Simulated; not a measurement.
A run on In$_{2}$GaAs$_{3}$ that went wrong

The input below was meant for crystalline In$_{2}$GaAs$_{3}$, with r2SCAN, plane waves and PAW.

```yaml
crystal:
  lattice:
    - [-2.140184, 2.140184, 9.060064]
    - [2.140184, -2.140184, 9.060064]
    - [2.140184, 2.140184, -9.060064]
  atoms:
    - { symbol: In, position: [0.336756, 0.336756, 0.0] }
    - { symbol: In, position: [0.663244, 0.663244, 0.0] }
    - { symbol: Ga, position: [0.0, 0.0, 0.0] }
    - { symbol: As, position: [0.25, 0.75, 0.5] }
    - { symbol: As, position: [0.575475, 0.075475, 0.5] }
    - { symbol: As, position: [0.924525, 0.424525, 0.5] }
basis:
  ecutwfc: 500
kpoints:
  mp_grid: { grid: [12, 12, 12] }
hamiltonian:
  xc: r2scan
scf:
  occupations: { method: gaussian, width: 0.1 }
  max_iter: 2
  convergence: { accept_max_iter: true }
  initial_density: { chi_scale: 0, normalization: atom }
output:
  forces: true
  stress: true
  eigenvalues: true
```

Command:

```bash
dft run input.yaml --threads 1 --pin off --max-ram 2560MiB --backend cpu --events-out ev --progress --plain --runs-dir out
```

From the log (HF is the Harris–Foulkes energy, dr2 the density residual in eV):

```text
Warning: output.stress: scf.convergence.accept_max_iter lets an SCF close with its threshold on dr2 unmet. What such a close leaves in the stress no threshold then bounds, and a free energy that looks settled does not show it. To mend it, remove scf.convergence.accept_max_iter
basis.fft_grid_basis auto: the FFT boxes are laid along the combinations [[1, 0, 1], [0, 1, 1], [0, 0, 1]] of the cell's own vectors, 4.280, 4.280 and 9.552 Å long. The dense box has 32×32×72 points. Along the cell's own vectors, as sized, it would have 72×72×72, 5.06 times as many. Of the 8 symmetry operations that the crystal satisfies within crystal.symmetry.tolerance (time reversal apart …
Pseudopotential: In, paw, valence charge 13, recommended cutoff 500 eV (meta_gga)
Pseudopotential: Ga, paw, valence charge 13, recommended cutoff 500 eV (meta_gga)
Pseudopotential: As, paw, valence charge 15, recommended cutoff 500 eV (meta_gga)
Crystal: 6 atoms, lattice volume = 165.994 Å³
Basis set: ecut = 500 eV, 4169 PW (Γ), FFT grids on a1+a3, a2+a3, a3, exchange–correlation on 128×128×288 points (64 copies of the dense FFT grid, shifted against one another)
Bands: 51, of which v1, the nominal top of the filled ones, is band 42 counted from 1 (41 counted from 0)
Symmetry: 8 space group operations
Space group: I-4m2 (ITA 119), of the structure as read, at distance tolerance 5.5e-5 Å
k-points: 163 of 1728 (time reversal used)
PAW frozen core: In, regenerated for the run's functional (the file was generated under x = pbe(κ = 0.804, μ = 0.2195), c = pbe(β = 0.0667))
PAW frozen core: Ga, regenerated for the run's functional (the file was generated under x = pbe(κ = 0.804, μ = 0.2195), c = pbe(β = 0.0667))
PAW frozen core: As, regenerated for the run's functional (the file was generated under x = pbe(κ = 0.804, μ = 0.2195), c = pbe(β = 0.0667))
Initial density: superposition of atomic densities
SCF iter   1: HF=-29610.280369 eV  Δρ=3.33e-2  dr2=2.67e0  dr2_τ=2.60e-2
SCF iter   2: F=-29609.839255 eV  HF=-29609.917970 eV  Δρ=1.93e-2  dr2=6.00e-1  dr2_τ=5.87e-3
stopped at the declared iteration budget: scf.max_iter = 2 spent with dr2 = 6.0e-1 eV against the standard gate 1.0e-7 eV (scf.convergence.accept_max_iter; the run is reported unconverged — every observable carries the unconverged density's error)
SCF 1 stopped at its iteration budget after 2 iterations (unconverged): F = -29609.839255 eV  dr2 = 6.00e-1
SCF stopped at the declared iteration budget after 2 iterations (unconverged)
the last check of whether an eigenvalue changes by more than its tolerance under the output density was not made (not_closed_by_the_thresholds)
Free energy (F): -29609.839255 eV
E sigma→0 (E₀):  -29609.839167 eV
Entropy (-TS):   -0.000175 eV (-0.029 meV/atom)
Fermi energy:    6.753089 eV
--- Forces (eV/Å), atoms counted from 1 ---
  atom   1  In    -0.00000000     0.00000000     0.04921603
  atom   2  In    -0.00000000     0.00000000    -0.04921603
  atom   3  Ga    -0.00000000     0.00000000    -0.00000000
  atom   4  As     0.00000000    -0.00000000     0.00000000
  atom   5  As     0.00000000     0.00000000    -0.05979952
  atom   6  As     0.00000000     0.00000000     0.05979952
--- Stress (GPa, compression-positive) ---
       -2.020828       0.000000      -0.000000
        0.000000      -2.020828       0.000000
       -0.000000      -0.000000      -1.620418
  P = ⅓ Tr σ = -1.8874 GPa (-18.874 kbar)
```

Problem. Name the fault and the cure.

Solution. The fault is an unconverged density accepted at the iteration limit. The numbers come from a density that isn't self-consistent. The cure is a higher limit and no acceptance.

The change to the input (which also takes the starting density of the reference run):

```diff
 scf:
-  max_iter: 2
-  convergence: { accept_max_iter: true }
-  initial_density: { chi_scale: 0, normalization: atom }
```

With the mended input the run converges and gives a pressure of -2.34 GPa, a largest force of 0.048 eV/Å, no gap.

The mended run took 77 s on 1 thread of AMD EPYC 9R45 96-Core Processor (Zen 5), with other jobs on the host, peak memory 1.5 GiB.